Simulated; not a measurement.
## ZrAu2 under strain

The calculation used DFT PBE, scalar-relativistic, plane waves, PAW. Run with 420 eV cutoff, 10×10×4 k-mesh, Gaussian smearing of 0.10 eV, no spin polarisation.

Reference structure (relaxed):

```
CELL_PARAMETERS angstrom
3.59524 0.00000 0.00000
0.00000 3.59524 0.00000
0.00000 0.00000 8.85168
ATOMIC_POSITIONS crystal
Zr 0.00000 0.00000 0.00000
Zr 0.50000 0.50000 0.50000
Au 0.50000 0.50000 0.16798
Au 0.00000 0.00000 0.33202
Au 0.00000 0.00000 0.66798
Au 0.50000 0.50000 0.83202
```

Deformation: biaxial strain in the a-b plane, with the length and tilt of c and the atoms relaxed, all within the symmetry that the strain leaves. Energies are extrapolated to zero smearing.

Spin–orbit coupling is left out, which can shift energies with elements as heavy as these.

| strain (%) | ΔE (meV/atom) | a (Å) | b (Å) | c (Å) |
| --- | --- | --- | --- | --- |
| -6.0 | 80.5 | 3.380 | 3.380 | 9.710 |
| -4.0 | 40.1 | 3.451 | 3.451 | 9.288 |
| -2.0 | 10.2 | 3.523 | 3.523 | 9.028 |
| +0.0 | 0.0 | 3.595 | 3.595 | 8.852 |
| +2.0 | 9.8 | 3.667 | 3.667 | 8.715 |
| +4.0 | 37.8 | 3.739 | 3.739 | 8.604 |
| +6.0 | 81.7 | 3.811 | 3.811 | 8.512 |

Does one stiffness describe the whole range?

No: the innermost pair of points gives (1/V) d²E/dε² = 421 GPa and a cubic fit over all points 376 GPa, so terms beyond the third order count over this range.

How does the free axis c answer a small strain?

Between the innermost points its strain is -0.88 times the applied one.

Wall-clock times with 6 atoms in the input, where recorded: PBE single point, 19 s; PBE cell relaxation (6 runs), 1.7 to 2.1 min each. They ran on one thread (processor not recorded). The times give a sense of scale, and aren't a controlled comparison. The program was a development build.
